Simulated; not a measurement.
A plane-wave DFT run (scalar-relativistic PAW potentials unless the input names others): input and command.

```yaml
crystal:
  lattice:
    - [4.0125456551, 0.0, 0.0]
    - [0.0, 4.0125456551, 0.0]
    - [0.0, 0.0, 26.0932456064]
  atoms:
    - { symbol: As, position: [0.0, 0.5, 0.3257547998] }
    - { symbol: Al, position: [0.5, 0.5, 0.3801232422] }
    - { symbol: As, position: [0.5, 0.0, 0.4344916847] }
    - { symbol: Al, position: [0.0003766072, 0.0001139746, 0.487462546] }
    - { symbol: As, position: [0.0014071717, 0.5000865272, 0.5435250112] }
    - { symbol: Al, position: [0.5016709951, 0.4985679086, 0.5970208325] }
    - { symbol: H, position: [0.5010677175, 1.134575944, 0.6339689609] }
    - { symbol: H, position: [0.5010660961, 0.859181052, 0.6344765729] }
basis:
  ecutwfc: 420
kpoints:
  mp_grid: { grid: [7, 7, 1] }
hamiltonian:
  xc: pbesol
  hubbard: { sites: [{ species: As, l: p, u_eff: 20.0 }] }
scf:
  occupations: { method: gaussian, width: 0.05 }
  max_iter: 75
output:
  forces: true
  eigenvalues: true
efield:
  axis: 3
  dipole_correction: true
  ramp_width: 0.04
```

```bash
dft run input.yaml --threads 4 --pin off --max-ram 10240MiB --backend cpu --events-out ev --progress --plain --runs-dir out
```

Abridged log:
```
As: projections on atomic orbitals take those of the free atom [Ar] 3d10 4s2 4p3, of charge +0.00 (hamiltonian.pseudopotentials.projection_atoms); the dataset's partial waves leave at most 1.7e-6 of an orbital's norm unspanned inside its sphere
Al: projections on atomic orbitals take those of the free atom [Ne] 3s2 3p1, of charge +0.00 (hamiltonian.pseudopotentials.projection_atoms); the dataset's partial waves leave at most 3.3e-8 of an orbital's norm unspanned inside its sphere
H: projections on atomic orbitals take those of the free atom 1s1, of charge +0.00 (hamiltonian.pseudopotentials.projection_atoms); the dataset's partial waves leave at most 1.2e-11 of an orbital's norm unspanned inside its sphere
Pseudopotentials: kind: paw
Pseudopotential: As, paw, valence charge 15, recommended cutoff 420 eV (normal)
Pseudopotential: Al, paw, valence charge 3, recommended cutoff 420 eV (normal)
Pseudopotential: H, paw, valence charge 1, recommended cutoff 420 eV (normal)
Functional definition: PBEsol
Crystal: 8 atoms, lattice volume = 420.115 Å³
Basis set: ecut = 420 eV, 8199 PW (Γ), exchange–correlation on 54×54×360 points (8 copies of the dense FFT grid, shifted against one another)
Bands: 36, of which v1, the nominal top of the filled ones, is band 28 counted from 1 (27 counted from 0)
Symmetry: 1 space group operations
Space group: P1 (ITA 1), of the structure as read, at distance tolerance 7.5e-5 Å
k-points: 25 of 49 (time reversal used)
Initial density: superposition of atomic densities (neutral atoms: chi_scale 0, normalization atom)
Initial wavefunctions: pseudopotential atomic-orbital guess
Functional: x = pbesol(κ = 0.804, μ = 0.12345679), c = pbesol(β = 0.046)
SCF iter   1: F=—  HF=-15999.029669 eV  |F-HF|=—  |Δ(HF+E_count)|=         —  Δρ=2.46e-2  dr2=3.28e0  ethr=3.10e-3  p=0.000 e·Å  D=3.43e-7 V/Å  ΔV_dip= 0.00 eV  dr2_dipole=4.07e-2  V_vac-E_F(+/−)=6.64/6.64 eV  ⟨swp⟩=7.8  Hψ=4317  notcnv=0  defer=6
efield: sawtooth ramp at fractional position 0.9601 (placed from the atoms, in the widest stretch of the axis that holds none; the zero of the levels goes with the place), width 0.0400; the density the first Hamiltonian is built on has a dipole p = 0.000 e·Å; the dipole correction subtracts the counter field D = 3.43e-7 V/Å, which shifts the + side's vacuum level by  0.00 eV against the − side's; the planar-averaged density in the ramp window peaks in size at 1.0e-6 e/Å³
SCF iter   2: F=—  HF=-16007.513378 eV  |F-HF|=—  |Δ(HF+E_count)|=    8.48e0  Δρ=2.58e-2  dr2=1.05e1  ethr=3.10e-3  p=0.100 e·Å  D=4.31e-2 V/Å  ΔV_dip=-1.12 eV  dr2_dipole=2.41e0  V_vac-E_F(+/−)=4.36/5.48 eV  ⟨swp⟩=3.5  Hψ=1706  notcnv=0  defer=64
SCF iter   3: F=—  HF=-16015.932859 eV  |F-HF|=—  |Δ(HF+E_count)|=    8.42e0  Δρ=2.89e-2  dr2=9.24e1  ethr=3.10e-3  p=-0.732 e·Å  D=-3.15e-1 V/Å  ΔV_dip=8.23 eV  dr2_dipole=4.26e1  V_vac-E_F(+/−)=10.17/1.94 eV  ⟨swp⟩=7.8  Hψ=2333  notcnv=0  defer=58  recentre
SCF iter   4: F=—  HF=-16009.177498 eV  |F-HF|=—  |Δ(HF+E_count)|=    6.76e0  Δρ=1.48e-2  dr2=2.16e0  ethr=3.10e-3  p=-0.027 e·Å  D=-1.14e-2 V/Å  ΔV_dip=0.30 eV  dr2_dipole=1.10e-1  V_vac-E_F(+/−)=4.41/4.11 eV  ⟨swp⟩=4.7  Hψ=1935  notcnv=0  defer=72
SCF iter   5: F=—  HF=-16010.003591 eV  |F-HF|=—  |Δ(HF+E_count)|=   8.26e-1  Δρ=5.44e-3  dr2=4.76e-1  ethr=3.10e-3  p=-0.033 e·Å  D=-1.43e-2 V/Å  ΔV_dip=0.37 eV  dr2_dipole=4.96e-2  V_vac-E_F(+/−)=4.72/4.34 eV  ⟨swp⟩=4.4  Hψ=1776  notcnv=0  defer=64
SCF iter   6: F=—  HF=-16009.946236 eV  |F-HF|=—  |Δ(HF+E_count)|=   5.74e-2  Δρ=3.19e-3  dr2=1.99e-1  ethr=8.51e-4  p=-0.006 e·Å  D=-2.41e-3 V/Å  ΔV_dip=0.06 eV  dr2_dipole=6.20e-2  V_vac-E_F(+/−)=4.75/4.68 eV  ⟨swp⟩=3.2  Hψ=1365  notcnv=0  defer=60
SCF iter   7: F=—  HF=-16009.931429 eV  |F-HF|=—  |Δ(HF+E_count)|=   1.48e-2  Δρ=9.32e-4  dr2=1.81e-2  ethr=3.56e-4  p=0.068 e·Å  D=2.93e-2 V/Å  ΔV_dip=-0.76 eV  dr2_dipole=3.10e-3  V_vac-E_F(+/−)=4.62/5.38 eV  ⟨swp⟩=4.4  Hψ=1495  notcnv=0  defer=60
SCF iter   8: F=—  HF=-16009.935788 eV  |F-HF|=—  |Δ(HF+E_count)|=   4.36e-3  Δρ=6.47e-4  dr2=1.71e-2  ethr=3.22e-5  p=0.076 e·Å  D=3.27e-2 V/Å  ΔV_dip=-0.85 eV  dr2_dipole=3.92e-3  V_vac-E_F(+/−)=4.63/5.48 eV  ⟨swp⟩=2.4  Hψ=1502  notcnv=0  defer=67
   ...
SCF iter  10: F=—  HF=-16009.935472 eV  |F-HF|=—  |Δ(HF+E_count)|=   1.33e-4  Δρ=2.17e-4  dr2=1.45e-3  ethr=2.14e-6  p=0.078 e·Å  D=3.35e-2 V/Å  ΔV_dip=-0.87 eV  dr2_dipole=1.27e-4  V_vac-E_F(+/−)=4.61/5.49 eV  ⟨swp⟩=2.1  Hψ=1031  notcnv=0  defer=67
SCF iter  11: F=—  HF=-16009.935452 eV  |F-HF|=—  |Δ(HF+E_count)|=   2.01e-5  Δρ=1.73e-4  dr2=1.12e-3  ethr=2.14e-6  p=0.076 e·Å  D=3.26e-2 V/Å  ΔV_dip=-0.85 eV  dr2_dipole=2.98e-4  V_vac-E_F(+/−)=4.61/5.46 eV  ⟨swp⟩=1.6  Hψ=872  notcnv=0  defer=67
SCF iter  12: F=—  HF=-16009.935418 eV  |F-HF|=—  |Δ(HF+E_count)|=   3.42e-5  Δρ=3.09e-5  dr2=1.09e-5  ethr=2.01e-6  p=0.077 e·Å  D=3.32e-2 V/Å  ΔV_dip=-0.87 eV  dr2_dipole=1.08e-7  V_vac-E_F(+/−)=4.61/5.47 eV  ⟨swp⟩=1.6  Hψ=859  notcnv=0  defer=67
SCF iter  13: F=—  HF=-16009.935469 eV  |F-HF|=—  |Δ(HF+E_count)|=   5.15e-5  Δρ=1.28e-5  dr2=1.83e-6  ethr=1.95e-8  p=0.077 e·Å  D=3.31e-2 V/Å  ΔV_dip=-0.86 eV  dr2_dipole=1.09e-7  V_vac-E_F(+/−)=4.61/5.47 eV  ⟨swp⟩=3.0  Hψ=1668  notcnv=0  defer=67
SCF iter  14: F=—  HF=-16009.935470 eV  |F-HF|=—  |Δ(HF+E_count)|=   1.11e-6  Δρ=6.33e-6  dr2=1.39e-6  ethr=3.27e-9  p=0.077 e·Å  D=3.32e-2 V/Å  ΔV_dip=-0.87 eV  dr2_dipole=5.68e-7  V_vac-E_F(+/−)=4.61/5.47 eV  ⟨swp⟩=2.6  Hψ=1550  notcnv=0  defer=67
SCF iter  15: F=—  HF=-16009.935470 eV  |F-HF|=—  |Δ(HF+E_count)|=   1.98e-7  Δρ=2.22e-6  dr2=1.49e-7  ethr=2.49e-9  p=0.077 e·Å  D=3.31e-2 V/Å  ΔV_dip=-0.86 eV  dr2_dipole=5.72e-8  V_vac-E_F(+/−)=4.61/5.47 eV  ⟨swp⟩=2.0  Hψ=1461  notcnv=0  defer=67
SCF iter  16: F=—  HF=-16009.935470 eV  |F-HF|=—  |Δ(HF+E_count)|=   3.70e-8  Δρ=1.28e-6  dr2=1.03e-7  ethr=1.79e-10  p=0.077 e·Å  D=3.31e-2 V/Å  ΔV_dip=-0.86 eV  dr2_dipole=3.63e-8  V_vac-E_F(+/−)=4.61/5.47 eV  ⟨swp⟩=17.7  Hψ=5095  notcnv=0
SCF iter  17: F=-16009.935470 eV  HF=-16009.935470 eV  |F-HF|=4.19e-9  |Δ(HF+E_count)|=   1.00e-9  Δρ=4.72e-7  dr2=4.65e-9  ethr=1.79e-10  p=0.077 e·Å  D=3.31e-2 V/Å  ΔV_dip=-0.86 eV  dr2_dipole=1.03e-9  V_vac-E_F(+/−)=4.61/5.47 eV  ⟨swp⟩=4.0  Hψ=2439  notcnv=0
SCF 1 converged in 17 iterations: F = -16009.935470 eV  dr2 = 4.65e-9
SCF converged after 17 iterations
Free energy (F): -16009.935470 eV
Harris-Foulkes:  -16009.935470 eV  (|F-HF|=4.19e-9)
Internal energy: -16009.932489 eV  (E = F + TS)
E sigma→0 (E₀):  -16009.933979 eV
Entropy (-TS):   -0.002982 eV (-0.373 meV/atom)
Fermi energy:    -0.787401 eV
Dipole field:    D = 0.033099 V/Å  (p = 0.076847 e·Å, saw-weighted, corrected)
Work function:   Φ+ = 4.6062 eV   Φ− = 5.4699 eV
Levels:          The Fermi level and band energies are counted from a zero that moves with the ramp; work functions are not
--- Forces (eV/Å), atoms counted from 1 ---
  atom   1  As    -0.00007403    -0.00009052    -0.05501933
  atom   2  Al     0.00071440     0.00033260     1.78824434
  atom   3  As     0.01070623     0.00286270    -2.04293040
  atom   4  Al     0.00160009    -0.00565422     1.90522921
  atom   5  As    -0.00762588     0.01357025    -1.84164411
  atom   6  Al    -0.00990491    -0.02215444     1.18666911
  atom   7  H      0.00230517     0.80617625    -0.47464227
  atom   8  H      0.00227920    -0.79503811    -0.46595924
Occupation matrices written to <dir>
```

Q: What is wrong with this input?

A: The fault is an enormous or negative U (hamiltonian.hubbard: not typed → {"sites": [{"species": "As", "l": "p", "u_eff": 20.0}]}, the first being the value of the sound run). Setting it back cures it. The run converged all the same, with an energy at zero smearing 4.1 eV/atom above the reference's (the Hamiltonian itself differs), largest force 2.043 eV/Å, no gap on the mesh, so convergence alone doesn't show that an input is right. A reference run on usual settings, whose relaxation ended at this geometry, converged, and the end of its own relaxation has largest force 0.283 eV/Å (on an atom or along a direction that it held fixed), no gap on the mesh.

The run took 6 s on 4 threads of AMD EPYC 9R45 96-Core Processor (Zen 5), with other jobs on the host, peak memory 0.97 GiB.